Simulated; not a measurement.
Ba3MgNb2O9 — ¹³⁵Ba NMR of the central transition

Cell: an entry of the Crystallography Open Database (COD), ions relaxed with PBE at fixed cell.

```cif
data_Ba3MgNb2O9
_symmetry_space_group_name_H-M 'P-3m1'
_symmetry_Int_Tables_number 164
_cell_length_a 5.7754
_cell_length_b 5.7754
_cell_length_c 7.0876
_cell_angle_alpha 90.000
_cell_angle_beta 90.000
_cell_angle_gamma 120.000
loop_
_atom_site_label
_atom_site_type_symbol
_atom_site_symmetry_multiplicity
_atom_site_Wyckoff_symbol
_atom_site_fract_x
_atom_site_fract_y
_atom_site_fract_z
Ba1 Ba 2 d 0.3333 0.6667 0.6666
Ba3 Ba 1 a 0.0000 0.0000 0.0000
Mg Mg 1 b 0.0000 0.0000 0.5000
Nb Nb 2 d 0.3333 0.6667 0.1790
O7 O 3 e 0.5000 0.0000 0.0000
O10 O 6 i 0.1712 0.3423 0.3261
```

One atom of each set is listed.

Method: Kohn–Sham DFT, PBE, plane waves and PAW, scalar-relativistic, 420 eV cutoff, Γ-centred 5×5×3 k-points, Fermi–Dirac smearing 0.02 eV.

¹³⁵Ba has I = 3/2 and Q = 153.0 mb (Pyykkö 2018); at 16.4 T its Larmor frequency is ν₀ = 69.8 MHz (from the bare nuclear moment; shielding lowers the observed one by a per cent or two). Only the quadrupole interaction is simulated: positions count from each site's isotropic chemical shift, and J coupling is left out, as are shift anisotropy and dipolar coupling, which fast spinning averages.

The Ba sites: Ba1 (2 atoms; 12 O at 2.89–2.91 Å); Ba3 (1 atom; 12 O at 2.88–2.89 Å).

Fitted components of the simulated spectrum:

```json
{"component": "A", "|C_Q| (MHz)": "0.640", "η": "0.00"}
{"component": "B", "|C_Q| (MHz)": "0.916", "η": "0.00"}
```

(1) Which site most likely gives which component?

Results:

(1) By the calculation, A is Ba3, B is Ba1. An axis of threefold or higher order runs through Ba3 and Ba1, so V_zz lies along it and η is zero. Like point charges on the first shell alone (each adding as 1/d³) would put Ba3 above Ba1: the covalent part of each bond and the atoms beyond the first shell count as well.

Without spin–orbit coupling (the program notes it for Ba) the gradients can shift by some per cent, and by up to a factor of two, as the program warns.

Timing: the run behind this (15 atoms in its input) needed 29 s of wall time on one thread of Intel Xeon 6975P-C (Granite Rapids). The command was `dft run input.yaml --threads 1 --pin off --max-ram 2560MiB --backend cpu --events-out ev --progress --plain --runs-dir out`. The host was shared with other jobs. The program was a development build.
